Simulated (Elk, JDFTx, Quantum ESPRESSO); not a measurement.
## Pt: 3 runs at one level of theory

```
CELL_PARAMETERS angstrom
0.00000 1.96090 1.96090
1.96090 0.00000 1.96090
1.96090 1.96090 0.00000
ATOMIC_POSITIONS crystal
Pt 0.00000 0.00000 0.00000
```

Alike in all runs: task equation of state; functional PBEsol; k mesh 12 × 12 × 12; occupations fermi-dirac, width 0.05 eV; no spin polarisation; no spin-orbit coupling.

| program and potentials | plane-wave cutoff (eV) | notes | equilibrium volume (Å³/atom) | bulk modulus (GPa) |
| --- | --- | --- | --- | --- |
| Elk, all-electron APW+lo, large basis | - | - | 15.05 | 286.0 |
| JDFTx, PseudoDojo-SR-PBEsol-0.4.1-standard with smoothed tails | 1143 | - | 15.02 | 287.2 |
| Quantum ESPRESSO, PseudoDojo 0.4.1 SR PBEsol standard | 1143 | - | 15.02 | 287.0 |

The equilibrium volume spans 15.02 (JDFTx, PseudoDojo-SR-PBEsol-0.4.1-standard with smoothed tails) to 15.05 Å³/atom (Elk, all-electron APW+lo, large basis), with all-electron results at 15.05. The bulk modulus spans 286.0 (Elk, all-electron APW+lo, large basis) to 287.2 GPa (JDFTx, PseudoDojo-SR-PBEsol-0.4.1-standard with smoothed tails), with all-electron results at 286.0. For a metal such a mesh isn't converged, which the comparison doesn't need.

Differences between rows come from potentials, basis sets and numerical settings, since the functional is the same but for its coding. Runs on potential files found faulty are left out.

The pseudopotential runs share an equilibrium volume of 15.02 Å³/atom, slightly below the all-electron 15.05, and both are marginally stiffer. The two shifts belong together: in a more compact lattice the 5d orbitals overlap more and the repulsion between ion cores rises more steeply, so the bulk modulus grows as the volume shrinks. Because the plane-wave programs agree more closely with each other than with Elk, the small offset probably comes from the potentials, through the frozen core or the pseudized 5d and semicore states, though a remaining basis-set contribution can't be separated from it.

The high stiffness common to all rows reflects platinum's broad 5d band, hybridised with 6s and 6p states. Its bonding part is filled, while the antibonding states near the top are not fully occupied, which leaves strong net cohesion. The agreement supports these potentials for bulk platinum near equilibrium, but doesn't test their transferability to strong compression or to low-coordinate surface atoms.

Wall time: PBEsol equation of state in Quantum ESPRESSO, 1.9 min on one thread of Arm Neoverse V1. The hosts were shared with other jobs. Quantum ESPRESSO was version 7.5.
